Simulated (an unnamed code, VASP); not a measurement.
# SnO2: VASP beside the unnamed code, part 2 of 2

Aim: how closely do two programs agree when they are given the same cell, functional and k mesh? The cell is taken from a series of runs on this material, whose earlier steps may have relaxed, scaled, displaced or heated it; both programs get it as it stands.

VASP 6.6.1 and the unnamed code.

So far. Step 2 (VASP: single point, HSE06): The run ends at a pressure of 2.65 GPa, with forces up to 0.079 eV/Å.

**3. The unnamed code: single point, HSE06**

Level of this step: the unnamed code beside VASP: Kohn-Sham DFT, plane waves, HSE06 (unnamed code).

Unnamed-code runs on PAW files that the input asks for by source.

The same cell, functional and mesh now go to the unnamed code, which takes its cutoff from its data sets.

The input, input.yaml:

```yaml
crystal:
  lattice:
    - [-1.9862652599, 1.9862652599, 5.090721606]
    - [1.9862652599, -1.9862652599, 5.090721606]
    - [1.9862652599, 1.9862652599, -5.090721606]
  atoms:
    - { symbol: Sn, position: [0.75, 0.25, 0.5] }
    - { symbol: Sn, position: [0.0, 0.0, 0.0] }
    - { symbol: O, position: [0.7970092134, 0.7970092134, 0.0] }
    - { symbol: O, position: [0.9529907866, 0.4529907866, 0.5] }
    - { symbol: O, position: [0.2029907866, 0.2029907866, 0.0] }
    - { symbol: O, position: [0.5470092134, 0.0470092134, 0.5] }
kpoints:
  mp_grid: { grid: [6, 6, 6] }
hamiltonian:
  xc: hse06
  pseudopotentials: { kind: paw, source: dft }
scf:
  occupations: { method: fixed }
  n_extra_bands: 6
  lower_state_search: "off"
  convergence: { dr2_threshold: 1.0e-09 }
output:
  eigenvalues: true
```

Command:

```
dft run input.yaml --threads 8 --pin off --max-ram 18432MiB --backend cpu --events-out ev --progress --plain --runs-dir out
```

Numbers of over 12 decimals in the logs are rounded to 6 here.

The program printed:

```text
basis.fft_grid_basis auto: the FFT boxes are laid along the combinations [[1, 0, 1], [0, 1, 1], [0, 0, 1]] of the cell's own vectors, 3.973, 3.973 and 5.814 Å long. The dense box has 45×45×72 points. Along the cell's own vectors, as sized, it would have 72×72×72, 2.56 times as many. Of the 16 symmetry operations that the crystal satisfies within crystal.symmetry.tolerance (time reversal apart; of a slab, those that k [...]
scf.n_extra_bands = 6 over 34 filled bands (N_el = 68.0): the run solves 40 bands
Engine: dft, aarch64-unknown-linux-gnu
Pseudopotentials: kind: paw
Pseudopotential: Sn, paw, valence charge 22, recommended cutoff 640 eV (normal), Sn.paw
Pseudopotential: O, paw, valence charge 6, recommended cutoff 930 eV (normal), O.paw
Functional definition: HSE06
  parameter a = 0.25
  parameter omega = 0.11/bohr
  exchange = pbe_x - a*pbe_x_sr(omega) + a*exact_x_sr(omega)
  correlation = pbe_c
davidson cushion auto → on  (no smearing: the cushion is to keep the highest requested band from converging to the state above it; pin scf.eigensolver.cushion to override)
Crystal: 6 atoms, lattice volume = 80.337 Å³
Basis set: ecut = 930 eV, 5185 PW (Γ), FFT grids on a1+a3, a2+a3, a3
Bands: 40, of which v1, the nominal top of the filled ones, is band 34 counted from 1 (33 counted from 0)
Symmetry: 16 space group operations
Space group: I41/amd (ITA 141), of the structure as read, at distance tolerance 4.3e-5 Å
k-points: 30 of 216
Non-local potential: Sn, projectors of the file, l = 0: 3, l = 1: 3, l = 2: 3, l = 3: 2
Non-local potential: O, projectors of the file, l = 0: 2, l = 1: 2, l = 2: 1
PAW form: soft (Blöchl's): semilocal exchange-correlation on the pseudo side does not see the compensation charge
PAW frozen core: Sn, regenerated for the run's functional, and the local potential with it (the file was generated under x = pbe(κ = 0.804, μ = 0.219515), c = pbe(β = 0.066725))
PAW frozen core: O, regenerated for the run's functional, and the local potential with it (the file was generated under x = pbe(κ = 0.804, μ = 0.219515), c = pbe(β = 0.066725))
PAW one-centre angular grid: Sn, 590 points (default); XC on 96 Gauss nodes
PAW one-centre angular grid: O, 110 points (default); XC on 64 Gauss nodes
Initial density: superposition of atomic densities (chi_scale 0.1, normalization cell, long waves kept (reshape's long-wave potential 0.01 eV rms))
Initial wavefunctions: pseudopotential atomic-orbital guess
Functional: x = pbe(κ = 0.804, μ = 0.219515), c = pbe(β = 0.066725), warm-up for x = pbe(κ = 0.804, μ = 0.219515) + 0.25 (exact − pbe) at short range (hse, ω = 0.207870 Å⁻¹), c = pbe(β = 0.066725); HSE06 as pw.x's `hse` composes it (authors' and Libxc's form: `xc: wpbeh`)
SCF iter   1: F=—  HF=-21720.567062 eV  |F-HF|=—  |Δ(HF+E_count)|=         —  Δρ=8.01e-2  dr2=3.67e0  ethr=1.00e-1  ⟨swp⟩=4.2  Hψ=3514  notcnv=0
preconditioner: auto → none  [insulator: Δε(μ)=1.998 eV  Ē_g=20.127 eV  n_scr=32 (ndim 8)  ℏωp=29.9 eV  f_vac=0.108]
SCF iter   2: F=—  HF=-21719.638457 eV  |F-HF|=—  |Δ(HF+E_count)|=   9.29e-1  Δρ=3.66e-2  dr2=3.69e-1  ethr=5.39e-3  ⟨swp⟩=3.8  Hψ=3473  notcnv=0  defer=5
SCF iter   3: F=—  HF=-21719.634242 eV  |F-HF|=—  |Δ(HF+E_count)|=   4.22e-3  Δρ=1.55e-2  dr2=1.04e-1  ethr=5.43e-4  ⟨swp⟩=3.2  Hψ=3148  notcnv=0  defer=1
iter 4 solved again at ethr=1.32e-5 eV; its pass at ethr=1.53e-4 eV (dr2=8.97e-3 eV) is discarded
SCF iter   4: F=—  HF=-21719.634335 eV  |F-HF|=—  |Δ(HF+E_count)|=   9.30e-5  Δρ=5.61e-3  dr2=8.85e-3  ethr=1.32e-5  ⟨swp⟩=3.1  Hψ=5770  notcnv=0  defer=1
SCF iter   5: F=-21719.635651 eV  HF=-21719.635632 eV  |F-HF|=1.86e-5  |Δ(HF+E_count)|=   1.30e-3  Δρ=5.74e-4  dr2=8.48e-5  ethr=1.30e-5  ⟨swp⟩=3.0  Hψ=2978  notcnv=0  defer=1
SCF 1 stopped early in 5 iterations: F = -21719.635651 eV  dr2 = 8.48e-5
  greatest PAW one-centre occupation: 0.999 electrons in one spin orbital (limit 2), on the Sn atom at site 1 (counted from 0), in its partial waves of l = 0
Initial density: handed on by an earlier stage of this run
Initial wavefunctions: those handed on with the density
Functional: x = pbe(κ = 0.804, μ = 0.219515) + 0.25 (exact − pbe) at short range (hse, ω = 0.207870 Å⁻¹), c = pbe(β = 0.066725); HSE06 as pw.x's `hse` composes it (authors' and Libxc's form: `xc: wpbeh`)
Exchange kernel: α = 0.2500, screened, ω = 0.2079 Å⁻¹, Wigner–Seitz truncation, v(0) = 1046.8168 eV·Å³, q-mesh 6×6×6, nearest image of the exchange supercell L = 23.84 Å, pair-density grid 40×40×54, without the augmentation charges, whose exchange is taken in its separable form by FFT convolution over the k-point mesh (the finest that the files' search goes to), smooth part of the exact exchange by density-matrix convolution
Frozen-core exchange: fock
SCF iter   1: F=—  HF=-21727.202194 eV  |F-HF|=—  |Δ(HF+E_count)|=         —  Δρ=9.60e-3  dr2=4.88e-2  ethr=1.25e-6  ⟨swp⟩=7.8  Hψ=6656  notcnv=0
preconditioner: auto → none  [insulator: Δε(μ)=3.600 eV  Ē_g=22.123 eV  n_scr=32 (ndim 8)  ℏωp=29.9 eV  f_vac=0.185]
SCF iter   2: F=—  HF=-21727.188186 eV  |F-HF|=—  |Δ(HF+E_count)|=   1.40e-2  Δρ=3.03e-3  dr2=5.62e-3  ethr=1.25e-6  ⟨swp⟩=4.0  Hψ=4028  notcnv=0
SCF iter   3: F=—  HF=-21727.210650 eV  |F-HF|=—  |Δ(HF+E_count)|=   2.25e-2  Δρ=1.14e-3  dr2=8.56e-4  ethr=1.25e-6  ⟨swp⟩=4.2  Hψ=4080  notcnv=0
SCF iter   4: F=—  HF=-21727.210418 eV  |F-HF|=—  |Δ(HF+E_count)|=   2.31e-4  Δρ=6.50e-5  dr2=2.62e-5  ethr=1.09e-6  ⟨swp⟩=3.0  Hψ=2824  notcnv=0
SCF iter   5: F=-21727.210639 eV  HF=-21727.210645 eV  |F-HF|=5.67e-6  |Δ(HF+E_count)|=   2.26e-4  Δρ=1.15e-4  dr2=8.79e-6  ethr=1.15e-9  ⟨swp⟩=6.0  Hψ=5470  notcnv=0  defer=16
SCF 2 stopped early in 5 iterations: F = -21727.210639 eV  dr2 = 8.79e-6
  greatest PAW one-centre occupation: 1.000 electrons in one spin orbital (limit 2), on the Sn atom at site 1 (counted from 0), in its partial waves of l = 0
hybrid outer 1: dexx = +2.635e-2 eV, tail = 4.68e-5 eV
Exchange kernel: α = 0.2500, screened, ω = 0.2079 Å⁻¹, Wigner–Seitz truncation, v(0) = 1046.8168 eV·Å³, q-mesh 6×6×6, nearest image of the exchange supercell L = 23.84 Å, pair-density grid 40×40×54, without the augmentation charges, whose exchange is taken in its separable form by FFT convolution over the k-point mesh (the finest that the files' search goes to), smooth part of the exact exchange by density-matrix convolution
Frozen-core exchange: fock
SCF iter   1: F=—  HF=-21727.210586 eV  |F-HF|=—  |Δ(HF+E_count)|=         —  Δρ=5.99e-5  dr2=1.97e-6  ethr=3.44e-7  ⟨swp⟩=3.2  Hψ=2696  notcnv=0
preconditioner: auto → none  [insulator: Δε(μ)=3.611 eV  Ē_g=22.163 eV  n_scr=32 (ndim 8)  ℏωp=29.9 eV  f_vac=0.190]
iter 2 solved again at ethr=3.32e-11 eV; its pass at ethr=2.03e-9 eV (dr2=2.25e-8 eV) is discarded
SCF iter   2: F=—  HF=-21727.210586 eV  |F-HF|=—  |Δ(HF+E_count)|=   2.42e-7  Δρ=1.32e-5  dr2=8.17e-8  ethr=3.32e-11  ⟨swp⟩=3.1  Hψ=7009  notcnv=0
SCF iter   3: F=—  HF=-21727.210587 eV  |F-HF|=—  |Δ(HF+E_count)|=   4.50e-7  Δρ=1.34e-5  dr2=8.87e-8  ethr=3.32e-11  ⟨swp⟩=5.2  Hψ=4506  notcnv=0  defer=19
SCF iter   4: F=—  HF=-21727.210587 eV  |F-HF|=—  |Δ(HF+E_count)|=   2.87e-8  Δρ=1.51e-6  dr2=1.76e-9  ethr=3.32e-11  ⟨swp⟩=3.1  Hψ=3388  notcnv=0
SCF iter   5: F=—  HF=-21727.210587 eV  |F-HF|=—  |Δ(HF+E_count)|=   5.14e-9  Δρ=1.66e-6  dr2=1.68e-9  ethr=3.45e-12 (applied; sched 1.41e-12)  ⟨swp⟩=4.9  Hψ=3573  notcnv=0  defer=25
SCF iter   6: F=-21727.210587 eV  HF=-21727.210587 eV  |F-HF|=0.00e0  |Δ(HF+E_count)|=  5.31e-10  Δρ=1.04e-7  dr2=8.01e-12  ethr=3.00e-12 (applied; sched 1.41e-12)  ⟨swp⟩=3.2  Hψ=3137  notcnv=0  defer=5
SCF 3 converged in 6 iterations: F = -21727.210587 eV  dr2 = 8.01e-12
hybrid outer 2: dexx = +5.151e-7 eV, tail = 3.33e-9 eV, Δε = 2.45e-3 eV (about 2.95e-5 eV left of the loop's levels)
hybrid SCF converged: 2 outer / 11 inner (+5 warm-up), last move |dexx| = 5.15e-7 eV, tail = 3.33e-9 eV
Stability not checked: this state was not tested for a lower state beside it, because the functional holds exact exchange (a hybrid, or Hartree-Fock), whose exchange loop this test does not read (fock_operator; see scf.lower_state_search)
Free energy (F): -21727.210587 eV
Frozen-core exchange: fock
Harris-Foulkes:  -21727.210587 eV  (|F-HF|=0.00e0)
Internal energy: -21727.210587 eV  (E = F + TS)
E sigma→0 (E₀):  -21727.210587 eV
Fermi energy:    7.389020 eV
--- Per-component energies (eV) ---
  E_band       = -1694.347016
  E_kinetic    = 2588.660288
  E_local      = -12723.455709  (includes V_loc(G=0)·N_el)
  E_nonlocal   = 848.305419
  E_hartree    = 5077.104910
  E_xc         = -635.819928
  E_vxc        = -817.114857  (∫ρ·V_xc dr)
  E_exx        = -287.586513  (= α·E_x^exact, valence–valence)
  E_paw        = -9164.457879  (= ΣΔE_a)
  E_vpaw       = -1169.778780  (= ΣTr[D̂ρ^β])
  E_aug_tail   = -0.000009  (compensation charges beyond the density's cutoff)
  E_ewald      = -7428.563219
  E_core_change = -1.397947  (= ΣΔE_core)
  E_smearing   = -0.000000  (= −TS)
  E_closure    = -0.000000  (closes the sum)
  Σ components = -21727.210587   (vs F -21727.210587, Δ=3.64e-12)
--- Band table (eV; the first three rows and the last of 30) ---
  k-point 0: bands = [... 30 lower, 6.7617, 6.7617, 6.9242, 6.9242, 10.9996, 15.2611, 18.7228, 19.4023, ... 2 higher]
  k-point 1: bands = [... 30 lower, 6.4901, 6.5123, 6.8693, 7.0714, 12.5147, 15.5027, 19.2587, 19.3276, ... 2 higher]
  k-point 2: bands = [... 30 lower, 6.6304, 6.8727, 7.1804, 7.2889, 15.0485, 16.4245, 17.8279, 18.0949, ... 2 higher]
  k-point 29: bands = [... 30 lower, 6.2870, 6.2870, 7.0548, 7.0548, 13.7994, 13.7994, 16.9675, 16.9675, ... 2 higher]
```

It took 77 s on 8 threads of Arm Neoverse V2, shared host; peak memory 14 GiB.

The column dr2 measures how far the density is from self-consistency, as an energy; F and HF (Harris–Foulkes) agree once it is small.

**4. Side by side**

Known differences besides the potentials themselves: exact exchange at q = 0 is treated differently, which shows on coarse meshes; VASP keeps PBE cores, the unnamed code makes them for the functional; fixed occupations in the unnamed code, narrow Gaussian smearing in VASP; the data sets hold 68 valence electrons in the unnamed code (on PAW files that the input asks for by source) and 52 in VASP; the cutoff is 930 eV in the unnamed code and 520 eV in VASP; VASP takes a coarser grid for exact exchange (PRECFOCK = Fast). Total energies have different zeros and are not compared.

Both answers:

```csv
quantity,unnamed code,VASP,difference
gap on the k mesh (eV),3.611,3.589,+0.022
```

A gap on the mesh is an upper bound, since the band edges may lie between its points.

**5. Summary of results**

| Item | Value |
| --- | --- |
| difference in gap on the k mesh (single point, HSE06) | 0.022 eV |

In words: The difference in gap on the k mesh is 0.022 eV (single point, HSE06), within the 0.08 eV picked in this series as the mark of a large difference. The data sets hold unlike numbers of valence electrons (68 in the unnamed code and 52 in VASP), so part of the differences may come from the potentials. How closely two codes agree says nothing of how well the functional describes the real material.

[Lines on the potential files, build, host, timing and source positions are cut from VASP's logs without a mark.]

[Logs are printed without paths, hosts, clocks, repeated set-up lines and the standing remarks that a program may print on its own settings, such as how far it seeks lower states.]

[Hosts, paths, dates, database ids (printed as entryN), source tags and the programs' standing remarks are cut or masked in the printed files.]

[VASP runs that did not converge can be left out without a line of their own.]
